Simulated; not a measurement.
Here is a calculation.

File input.yaml:

```yaml
crystal:
  lattice:
    - [3.7945547274, 0.0, 0.0]
    - [-1.8972773637, 3.28618079, 0.0]
    - [0.0, 0.0, 6.781744]
  atoms:
    - { symbol: Mn, position: [0.6666666667, 0.3333333333, 0.38335], spin: 4.0 }
    - { symbol: Mn, position: [0.3333333333, 0.6666666667, 0.61665], spin: 4.0 }
    - { symbol: Ca, position: [0.0, 0.0, 0.0] }
    - { symbol: P, position: [0.3333333333, 0.6666666667, 0.281995] }
    - { symbol: P, position: [0.6666666667, 0.3333333333, 0.718005] }
hamiltonian:
  xc: pbe
  pseudopotentials: { kind: paw }
magnetization:
  spin_polarized: true
kpoints:
  mp_grid: { grid: [8, 8, 4] }
scf:
  occupations: { method: fermi_dirac, width: 0.05 }
output:
  forces: true
  stress: true
  eigenvalues: true
```

Potentials or basis: built-in PAW.

The run is started by

```bash
$ dft run input.yaml --threads 2 --pin off --max-ram 5120MiB --backend cpu --events-out ev --progress --plain --runs-dir out
```

What does it give for the site moments?

Mn +1.87; Ca -0.00; P -0.08 μB.

Estimate the net moment.

3.89 μB per cell.

Stress tensor (GPa, compression positive):
```
-0.40  0.00  0.00
 0.00 -0.40  0.00
 0.00  0.00 -0.59
```

Caveat: only a ferromagnetic start was run, and an antiferromagnetic order may lie lower in energy.

**Measured values to compare with.**

From “First-order transitions at the Neel temperatures of trigonal SrMn2P2 and CaMn2P2 single crystals containing corrugated-honeycomb Mn sublattices”, 2021, arxiv:2105.02394, for a bulk crystal of CaMn2P2: band gap 0.088 ± 0.001 eV (from transport).

Measured gap of CaMn2P2: 0.088 eV (from transport; “First-order transitions at the Neel temperatures of trigonal SrMn2P2 and CaMn2P2 single crystals containing corrugated-honeycomb Mn sublattices”, 2021, arxiv:2105.02394). This calculation gives 0.00 eV (-0.09 eV). The value is that of PBE on a finite k mesh, which can miss the band edges, without temperature or zero-point motion. Semilocal functionals fall short of measured gaps as a rule. The run's magnetic order (collinear spin, ferromagnetic start) needn't be the measured crystal's. The cell is a database's relaxed one, not the measured one, which moves gaps too.

Cost: the PBE single point behind this (5 atoms in its input) took 10 s of wall time on 2 threads of Arm Neoverse V1, with a peak memory of 0.49 GiB. The host was shared, and the program was a development build.
